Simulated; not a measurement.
Runs of the program on TiSeS. Symmetry: P3m1, No. 156, trigonal system. Conventional cell: a = 3.488 Å, b = 3.488 Å, c = 6.182 Å, α = 90.00°, β = 90.00°, γ = 120.00°. Se (site symmetry 3m) has 3 Ti at 2.57 Å as nearest neighbours. Ti (site symmetry 3m) is surrounded by 3 S at 2.41 Å and 3 Se at 2.57 Å. S (site symmetry 3m) has 3 Ti at 2.41 Å as nearest neighbours. The cell comes from a database or a generator and needn't be the stable form of this composition.

```csv
task,level,cell,points for each segment of the path,gap on the mesh (eV),pressure (GPa),relaxed volume (Å³/atom),largest force (eV/Å)
relaxation of cell and atoms,HSE06,relaxed,-,(c),0.0,(b),-
band structure,HSE06,as given,4,0.25,-0.6,-,0.27
single point,PBE0,as given,-,(a),-0.6,-,0.29
relaxation of cell and atoms,PBE0,relaxed,-,0.98,0.0,23.15,-
```

Alike in all rows: potentials or basis built-in PAW; no spin polarisation; k mesh 6 × 6 × 4; cutoff (eV) 420; smearing fermi-dirac 0.05 eV.

**Question.** Estimate the missing entries.

**Answer.** (a) 0.88; (b) 23.14; (c) 0.34.

Caveats: this functional lacks dispersion, which binds the layers, so the pressure and a relaxed spacing across them are unreliable; the PAW data sets come from PBE, with cores solved anew for the run's functional, which leaves a small shift of forces and pressure; the plane-wave basis is chosen anew once the cell has moved, so the energies of steps on either side of that aren't comparable (some runs); the thresholds are loose for stress (some runs).

A k mesh can miss the band edges, and the runs leave out spin-orbit coupling on Se.

Wall time of the runs with 3 atoms in the input: HSE06 band structure, 2.3 min; PBE0 single point, 2.4 min; HSE06 cell relaxation, 5.5 min; PBE0 cell relaxation, 7.8 min. They ran on one NVIDIA H100 GPU, with 2 threads of AMD EPYC 7R13 (Zen 3). This isn't a like-for-like benchmark. The hosts were shared, so the times are rough. The program was a development build.
